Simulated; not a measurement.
Input and command of a plane-wave DFT calculation:

```yaml
crystal:
  lattice:
    - [0.0, 3.056645898, 3.056645898]
    - [3.056645898, 0.0, 3.056645898]
    - [3.056645898, 3.056645898, 0.0]
  atoms:
    - { symbol: Be, position: [0.3753404988, 0.8739785036, 0.3753404988] }
    - { symbol: Be, position: [0.3753404988, 0.3753404988, 0.8739785036] }
    - { symbol: Be, position: [0.3753404988, 0.3753404988, 0.3753404988] }
    - { symbol: Be, position: [0.8739785036, 0.3753404988, 0.3753404988] }
    - { symbol: Be, position: [0.75, 0.75, 0.75] }
    - { symbol: Au, position: [0.0, 0.0, 0.0] }
basis:
  ecutwfc: 420
kpoints:
  mp_grid: { grid: [10, 10, 10] }
hamiltonian:
  xc: pbe
scf:
  occupations: { method: gaussian, width: 0.1 }
output:
  forces: true
  stress: true
  eigenvalues: true
```

```bash
dft run input.yaml --threads 1 --pin off --max-ram 2560MiB --backend cpu --events-out ev --progress --plain --runs-dir out
```

Processor: Arm Neoverse V2, 1 thread, on a host shared with other jobs.

**Question.** Estimate time, memory and problem size.

**Answer.** About 3.6 s on 1 thread of Arm Neoverse V2, on a shared host, peak memory 0.34 GiB. It solves 21 bands at 47 k points (the mesh reduced by the symmetry that the task leaves, which can be less than the crystal's) with about 1139 plane waves, in 6 SCF iterations.
